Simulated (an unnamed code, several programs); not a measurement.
A 2-atom cell of RbAu (Pm-3m) from a materials database, relaxed with PBE in the unnamed code (plane waves, PAW): space group Pm-3m (No. 221), cubic; a = 4.198 Å in the conventional setting, 36.99 Å³ an atom. Around Rb lie 8 Au at 3.64 Å; around Au lie 8 Rb at 3.64 Å. The cell was then scaled with its shape and fractional coordinates held. The values are computed, spin-unpolarised, and not measurements.

| V (Å³/atom) | E (meV/atom) |
| --- | --- |
| 34.770 | 5.68 |
| 35.880 | 1.34 |
| 36.989 | 0.00 |
| 39.209 | 4.52 |

(1) Pass a cubic E = c₀ + c₁u + c₂u² + c₃u³, with u = V − 36.712 Å³, through these points.

(2) Where is the minimum, and what bulk modulus follows?

(3) Predict the energy and the pressure at the withheld volume, 38.099 Å³.

## Answers

(1) c₀ = 0.08, c₁ = -0.579, c₂ = 1.081, c₃ = -0.0547 (meV and Å³).

(2) dE/du = 0 at u = +0.274, so V₀ = 36.99 Å³. B = V₀ d²E/dV² = 36.99 × (2c₂ + 6c₃u) = 36.99 × 2.072 = 77 meV/Å³, and 1 meV/Å³ is 0.16022 GPa: 12 GPa. A third-order Birch-Murnaghan fit to all five points gives 36.99 Å³ and 12 GPa.

(3) With u = +1.387: E ≈ 1.21 meV and P = −dE/dV ≈ -0.34 GPa. The run gives 1.20 meV and, from its stress, -0.33 GPa.

Time and hardware: 5 of the runs behind this (PBE single point; inputs of 2 atoms) needed 0.51 to 0.59 s of wall time each (median 0.52 s), on 2 threads of Intel Xeon 6975P-C (Granite Rapids). The hosts were shared with other jobs. The unnamed code was a development build.
